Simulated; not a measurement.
**Ir: what the smearing changes**

Aim: hold Ir and all else fixed and vary the smearing, to see how far energy and properties move.

Program: an electronic-structure code. Level of theory: DFT, PBE, all-electron LAPW, scalar-relativistic. These are calculated values, not measurements.

**What is known from experiment.**

Iridium (fcc metal, Fm-3m): electronic spectra and dielectric response

Iridium is a face-centred cubic metal held together largely by a broad, partly filled 5d band that crosses the Fermi level, so its low-energy optical response joins free-carrier and interband parts. Reflectivity of a sputtered polycrystalline film on oxidised silicon at room temperature, analysed by Kramers–Kronig transformation and Drude–Lorentz fitting, gives a bound-charge dielectric constant at zero frequency of 48 ± 10 [3]. This excludes the Drude term and corresponds to the interband part of a calculated response. Because the crystal is cubic, the film gives the same optical information as a single crystal [3]. The interband absorption peaks include those at 1.0, 1.9, 3.1 and 4.2 eV; they are assigned to transitions from occupied to empty 5d bands with the help of a calculated density of states [3].

Valence-band photoemission on iridium powder places the d-band centre at −3.99 eV relative to the Fermi level [4]. The spectrum samples occupied states only, so a centre taken over the whole d band would lie higher.

The empty 5d states appear at the L₃ edge. The fitted white-line maximum of a powder at room temperature is at 11218.1 ± 0.1 eV [1], while the first derivative for a metal foil gives a threshold of 11215.8 eV [2]. The two mark different points of the edge and need not coincide.

For the metallic component of the 4f₇/₂ and 4f₅/₂ core levels, photoemission gives about 61.0 and 64.0 eV in an anodised Ir(Ni) film on glassy carbon [5], and 60.8 and 63.8 eV in a partly oxidised film grown by atomic layer deposition on NiO/Ni/ZrO₂/n-Si [6]. The spin-orbit splitting is 3.0 eV in both.

Sources

[1] "Spin-Orbit Coupling in Iridium-Based 5d Compounds Probed by X-ray Absorption Spectroscopy" (2012, arXiv:1205.6540)
[2] "Iridium Single Atoms to Nanoparticles: Nurturing the Local Synergy with Cobalt‐Oxide Supported Palladium Nanoparticles for Oxygen Reduction Reaction" (2024, doi:10.1002/advs.202404076)
[3] "Dielectric constants of Ir, Ru, Pt, and IrO2: Contributions from bound charges" (2006, arXiv:cond-mat/0607027)
[4] "Sub-10-nm-sized Au@AuxIr1−x metal-core/alloy-shell nanoparticles as highly durable catalysts for acidic water splitting" (2024, doi:10.1093/nsr/nwae056)
[5] "Oxygen Evolution Reaction at IrO2/Ir(Ni) Film Electrodes Prepared by Galvanic Replacement and Anodization: Effect of Precursor Ni Film Thickness" (2019, doi:10.3390/molecules24112095)
[6] "Atomically dispersed iridium catalysts on silicon photoanode for efficient photoelectrochemical water splitting" (2023, doi:10.1038/s41467-023-36335-0)

This is context; the session makes no direct comparison.

## Step 1: Starting point

Symmetry: Fm-3m, No. 225, cubic system. Conventional cell: a = 3.839 Å, b = 3.839 Å, c = 3.839 Å, α = 90.00°, β = 90.00°, γ = 90.00°. Ir (site symmetry m-3m) is surrounded by 12 Ir at 2.71 Å.

Coordinates:

```cif
data_structure
_symmetry_space_group_name_H-M 'P 1'
_symmetry_Int_Tables_number 1
_cell_length_a 2.7149
_cell_length_b 2.7149
_cell_length_c 2.7149
_cell_angle_alpha 60.000
_cell_angle_beta 60.000
_cell_angle_gamma 60.000
_cell_volume 14.15
loop_
_atom_site_label
_atom_site_type_symbol
_atom_site_fract_x
_atom_site_fract_y
_atom_site_fract_z
_atom_site_occupancy
Ir1 Ir 0.00000 0.00000 0.00000 1
```

The cell comes from a crystallographic database entry that wasn't checked; take it as a given geometry, which may be far from equilibrium.

## Step 2: With Fermi–Dirac smearing of 0.01 eV

Input file input.yaml:

```yaml
crystal:
  lattice:
    - [0.0, 1.9197, 1.9197]
    - [1.9197, 0.0, 1.9197]
    - [1.9197, 1.9197, 0.0]
  atoms:
    - { symbol: Ir, position: [0.0, 0.0, 0.0] }
kpoints:
  mp_grid: { grid: [18, 18, 18] }
scf:
  occupations: { method: fermi_dirac, width: 0.01 }
hamiltonian:
  xc: pbe
  pseudopotentials: { kind: all_electron, lapw: { basis_error: 0.0005 } }
output:
  forces: true
  stress: true
  eigenvalues: true
```

Log, shortened:

```text
LAPW: plane waves up to 8.940 Å⁻¹, error target 5.0e-4 eV per atom; small_component_spin mean_spin; Ir in spheres of 1.357 Å, 41 of its electrons in bands, Dirac shells []
[...]
Pseudopotentials: kind: all_electron
Pseudopotential: Ir, LAPW, valence charge 41, Koelling and Harmon's equation, gaussian nucleus
Functional definition: PBE
[...]
Crystal: 1 atoms, lattice volume = 14.149 Å³
Basis set: ecut = 304.50331501389724 eV, 169 PW (Γ), exchange–correlation at level 2
Bands: 25, of which v1, the nominal top of the filled ones, is band 21 counted from 1 (20 counted from 0)
Symmetry: 48 space group operations
Space group: Fm-3m (ITA 225), of the structure as read, at distance tolerance 2.4e-5 Å
k-points: 195 of 5832
[...]
SCF iter   1: F=—  HF=-485026.039625 eV  |F-HF|=—  |Δ(HF+E_count)|=         —  Δρ=1.71e-2  dr2=1.61e-2  ethr=3.89e-5  ⟨swp⟩=3.4  Hψ=31819  notcnv=0
[...]
the basis was enlarged: its passes take 1.1 MiB over the memory plan, 1 of 1 planned eigensolver slots
[...]
SCF iter   6: F=-485025.972169 eV  HF=-485025.972169 eV  |F-HF|=1.69e-9  |Δ(HF+E_count)|=   2.55e-7  Δρ=2.71e-6  dr2=2.84e-10  ethr=9.68e-10  ⟨swp⟩=3.0  Hψ=14586  notcnv=0
[...]
SCF converged after 6 iterations
Free energy (F): -485025.972169 eV
[...]
E sigma→0 (E₀):  -485025.971993 eV
Entropy (-TS):   -0.000353 eV (-0.353 meV/atom)
Fermi energy:    32.031274 eV
[...]
--- Forces (eV/Å), atoms counted from 1 ---
  atom   1  Ir     0.00000000    -0.00000000     0.00000000
[...]
--- Stress (GPa, compression-positive) ---
        8.859115       0.000000      -0.000000
        0.000000       8.859115       0.000000
       -0.000000       0.000000       8.859115
  P = ⅓ Tr σ = 8.8591 GPa (88.591 kbar)
--- Band table (eV; the first three rows and the last of 195) ---
  k-point 0: bands = ["-253.5401", "-253.5401", "-253.5401", "-253.4982", "-253.4982", "-60.8895", "-25.2367", "-25.1959", "-25.1959", "-25.1959", "-25.1801", "-25.1801", "-25.1801", "-17.3666", "-17.3666", "-17.3666", "20.8769", "28.1095", "28.1095", "28.1095", "30.8015", "30.8015", [...]
[...]
```

Run time: 19 s. Hardware: 1 thread, shared host.

Read from it: pressure 8.86 GPa; no gap.

## Step 3: With Gaussian smearing of 0.2 eV

input.yaml, as its differences from that of step 2:

```diff
@@ -10,3 +10,3 @@
 scf:
-  occupations: { method: fermi_dirac, width: 0.01 }
+  occupations: { method: gaussian, width: 0.2 }
 hamiltonian:
```

Log, shortened:

```text
LAPW: plane waves up to 8.940 Å⁻¹, error target 5.0e-4 eV per atom; small_component_spin mean_spin; Ir in spheres of 1.357 Å, 41 of its electrons in bands, Dirac shells []
[...]
[... 3 set-up lines as earlier in the session ...]
[...]
Crystal: 1 atoms, lattice volume = 14.149 Å³
Basis set: ecut = 304.50331501389724 eV, 169 PW (Γ), exchange–correlation at level 2
Bands: 25, of which v1, the nominal top of the filled ones, is band 21 counted from 1 (20 counted from 0)
[... 2 set-up lines as earlier in the session ...]
k-points: 195 of 5832
[...]
SCF iter   1: F=—  HF=-485026.049089 eV  |F-HF|=—  |Δ(HF+E_count)|=         —  Δρ=1.71e-2  dr2=1.62e-2  ethr=3.89e-5  ⟨swp⟩=3.4  Hψ=31819  notcnv=0
[...]
the basis was enlarged: its passes take 1.1 MiB over the memory plan, 1 of 1 planned eigensolver slots
[...]
SCF iter   6: F=-485025.981870 eV  HF=-485025.981870 eV  |F-HF|=1.75e-9  |Δ(HF+E_count)|=   2.55e-7  Δρ=2.81e-6  dr2=3.10e-10  ethr=9.60e-10  ⟨swp⟩=3.0  Hψ=14644  notcnv=0
[...]
SCF converged after 6 iterations
Free energy (F): -485025.981870 eV
[...]
E sigma→0 (E₀):  -485025.972586 eV
Entropy (-TS):   -0.018567 eV (-18.567 meV/atom)
Fermi energy:    32.013159 eV
[...]
--- Forces (eV/Å), atoms counted from 1 ---
  atom   1  Ir    -0.00000000    -0.00000000    -0.00000000
[...]
--- Stress (GPa, compression-positive) ---
        9.048453       0.000000      -0.000000
        0.000000       9.048453      -0.000000
       -0.000000      -0.000000       9.048453
  P = ⅓ Tr σ = 9.0485 GPa (90.485 kbar)
--- Band table (eV; the first three rows and the last of 195) ---
[... band rows left out ...]
[...]
```

Wall time 20 s (1 thread, shared host).

This run gives: pressure 9.05 GPa; no gap.

## Step 4: With cold smearing of 0.15 eV

input.yaml, as its differences from that of step 3:

```diff
@@ -10,3 +10,3 @@
 scf:
-  occupations: { method: gaussian, width: 0.2 }
+  occupations: { method: cold, width: 0.15 }
 hamiltonian:
```

Log, shortened:

```text
LAPW: plane waves up to 8.940 Å⁻¹, error target 5.0e-4 eV per atom; small_component_spin mean_spin; Ir in spheres of 1.357 Å, 41 of its electrons in bands, Dirac shells []
[...]
[... 3 set-up lines as earlier in the session ...]
[...]
Crystal: 1 atoms, lattice volume = 14.149 Å³
Basis set: ecut = 304.50331501389724 eV, 169 PW (Γ), exchange–correlation at level 2
Bands: 25, of which v1, the nominal top of the filled ones, is band 21 counted from 1 (20 counted from 0)
[... 2 set-up lines as earlier in the session ...]
k-points: 195 of 5832
[...]
SCF iter   1: F=—  HF=-485026.040603 eV  |F-HF|=—  |Δ(HF+E_count)|=         —  Δρ=1.71e-2  dr2=1.61e-2  ethr=3.89e-5  ⟨swp⟩=3.4  Hψ=31819  notcnv=0
[...]
SCF iter   6: F=-485025.973174 eV  HF=-485025.973174 eV  |F-HF|=1.34e-9  |Δ(HF+E_count)|=   2.59e-7  S|Δr|=    0.00e0  Δρ=2.76e-6  dr2=3.00e-10  ethr=9.77e-10  ⟨swp⟩=3.0  Hψ=14612  notcnv=0
[...]
SCF converged after 6 iterations
Stability not checked: this state was not tested for a lower state beside it, because cold or Methfessel-Paxton smearing, or corrected tetrahedra, fill the levels in a way that the test cannot read (fill_not_monotonic; see scf.lower_state_search)
Free energy (F): -485025.973174 eV
[...]
E sigma→0 (E₀):  -485025.972058 eV
Entropy (-TS):   -0.003349 eV (-3.349 meV/atom)
Fermi energy:    32.039636 eV
[...]
--- Forces (eV/Å), atoms counted from 1 ---
  atom   1  Ir    -0.00000000    -0.00000000    -0.00000000
[...]
--- Stress (GPa, compression-positive) ---
        8.911973       0.000000       0.000000
        0.000000       8.911973       0.000000
        0.000000       0.000000       8.911973
  P = ⅓ Tr σ = 8.9120 GPa (89.120 kbar)
--- Band table (eV; the first three rows and the last of 195) ---
[... band rows left out ...]
[...]
```

Run time: 20 s. Hardware: 1 thread, shared host.

This run gives: pressure 8.91 GPa; no gap.

## Step 5: With Methfessel–Paxton smearing of 0.2 eV

input.yaml, as its differences from that of step 4:

```diff
@@ -10,3 +10,3 @@
 scf:
-  occupations: { method: cold, width: 0.15 }
+  occupations: { method: methfessel_paxton, width: 0.2 }
 hamiltonian:
```

Log, shortened:

```text
LAPW: plane waves up to 8.940 Å⁻¹, error target 5.0e-4 eV per atom; small_component_spin mean_spin; Ir in spheres of 1.357 Å, 41 of its electrons in bands, Dirac shells []
[...]
[... 3 set-up lines as earlier in the session ...]
[...]
Crystal: 1 atoms, lattice volume = 14.149 Å³
Basis set: ecut = 304.50331501389724 eV, 169 PW (Γ), exchange–correlation at level 2
Bands: 25, of which v1, the nominal top of the filled ones, is band 21 counted from 1 (20 counted from 0)
[... 2 set-up lines as earlier in the session ...]
k-points: 195 of 5832
[...]
SCF iter   1: F=—  HF=-485026.039685 eV  |F-HF|=—  |Δ(HF+E_count)|=         —  Δρ=1.71e-2  dr2=1.62e-2  ethr=3.89e-5  ⟨swp⟩=3.4  Hψ=31819  notcnv=0
[...]
SCF iter   6: F=-485025.972347 eV  HF=-485025.972347 eV  |F-HF|=1.69e-9  |Δ(HF+E_count)|=   2.55e-7  S|Δr|=    0.00e0  Δρ=2.81e-6  dr2=3.10e-10  ethr=9.62e-10  ⟨swp⟩=3.0  Hψ=14654  notcnv=0
[...]
SCF converged after 6 iterations
Stability not checked: this state was not tested for a lower state beside it, because cold or Methfessel-Paxton smearing, or corrected tetrahedra, fill the levels in a way that the test cannot read (fill_not_monotonic; see scf.lower_state_search)
Free energy (F): -485025.972347 eV
[...]
E sigma→0 (E₀):  -485025.971988 eV
Entropy (-TS):   -0.001436 eV (-1.436 meV/atom)
Fermi energy:    32.034367 eV
[...]
--- Forces (eV/Å), atoms counted from 1 ---
  atom   1  Ir     0.00000000     0.00000000     0.00000000
[...]
--- Stress (GPa, compression-positive) ---
        8.892349      -0.000000       0.000000
       -0.000000       8.892349      -0.000000
        0.000000      -0.000000       8.892349
  P = ⅓ Tr σ = 8.8923 GPa (88.923 kbar)
--- Band table (eV; the first three rows and the last of 195) ---
[... band rows left out ...]
[...]
```

Wall time 20 s (1 thread, shared host).

Result: pressure 8.89 GPa; no gap.

## Step 6: With tetrahedron filling

input.yaml, as its differences from that of step 5:

```diff
@@ -10,3 +10,3 @@
 scf:
-  occupations: { method: methfessel_paxton, width: 0.2 }
+  occupations: { method: tetrahedron }
 hamiltonian:
```

Log, shortened:

```text
Warning: output.forces, output.stress, relax.cell or npt_langevin: where a Kohn–Sham band that disperses or a degenerate level is filled in part under the method tetrahedron, the forces or the stress that this run publishes need not agree with its energy (scf.occupations.method in the [...]
LAPW: plane waves up to 8.940 Å⁻¹, error target 5.0e-4 eV per atom; small_component_spin mean_spin; Ir in spheres of 1.357 Å, 41 of its electrons in bands, Dirac shells []
[...]
[... 3 set-up lines as earlier in the session ...]
[...]
davidson cushion auto → on  (no smearing: the cushion is to keep the highest requested band from converging to the state above it; pin scf.eigensolver.cushion to override)
Crystal: 1 atoms, lattice volume = 14.149 Å³
Basis set: ecut = 304.50331501389724 eV, 169 PW (Γ), exchange–correlation at level 2
[...]
the basis was enlarged: its passes take 1.1 MiB over the memory plan, 1 of 1 planned eigensolver slots
[...]
SCF iter   6: F=-485025.970530 eV  HF=-485025.970530 eV  |F-HF|=8.15e-10  |Δ(HF+E_count)|=   6.54e-7  Δρ=2.78e-6  dr2=3.11e-10  ethr=1.02e-9  ⟨swp⟩=3.0  Hψ=16074  notcnv=0
[...]
SCF converged after 6 iterations
Stability not checked: this state was not tested for a lower state beside it, because cold or Methfessel-Paxton smearing, or corrected tetrahedra, fill the levels in a way that the test cannot read (fill_not_monotonic; see scf.lower_state_search)
Free energy (F): -485025.970530 eV
[...]
E sigma→0 (E₀):  -485025.970530 eV
Entropy (-TS):   -0.000008 eV (-0.008 meV/atom)
Fermi energy:    31.987607 eV
[...]
--- Forces (eV/Å), atoms counted from 1 ---
  atom   1  Ir     0.00000000     0.00000000    -0.00000000
[...]
--- Stress (GPa, compression-positive) ---
        8.869581      -0.000000       0.000000
       -0.000000       8.869581       0.000000
        0.000000       0.000000       8.869581
  P = ⅓ Tr σ = 8.8696 GPa (88.696 kbar)
--- Band table (eV; the first three rows and the last of 195) ---
[... band rows left out ...]
[...]
```

It took 18 s on 1 thread, shared host.

## Step 7: The sweep in one table

```
                            smearing  energy from the first row (meV/atom)  SCF cycles, all passes  time
     Fermi–Dirac smearing of 0.01 eV                                  0.00                       6  19 s
         Gaussian smearing of 0.2 eV                                 -0.59                       6  20 s
            cold smearing of 0.15 eV                                 -0.07                       6  20 s
Methfessel–Paxton smearing of 0.2 eV                                  0.00                       6  20 s
                 tetrahedron filling                                  1.46                       6  18 s
```

Energies are those extrapolated to zero smearing.

## Step 8: Outcome

| quantity | value |
| --- | --- |
| largest change of energy from «Fermi–Dirac smearing of 0.01 eV» (zero smearing) | 1.5 meV/atom (tetrahedron filling) |
| pressure, lowest to highest (LAPW) | 8.86 to 9.05 GPa |

What this shows: Across the runs the energy spans 2.1 meV/atom. The pressure spans 0.19 GPa (LAPW, the tetrahedron run left out, since its derivatives are unreliable). Spin-orbit coupling is left out, though the cell holds Ir; in elements this heavy it can shift bands and gaps by tenths of an eV.
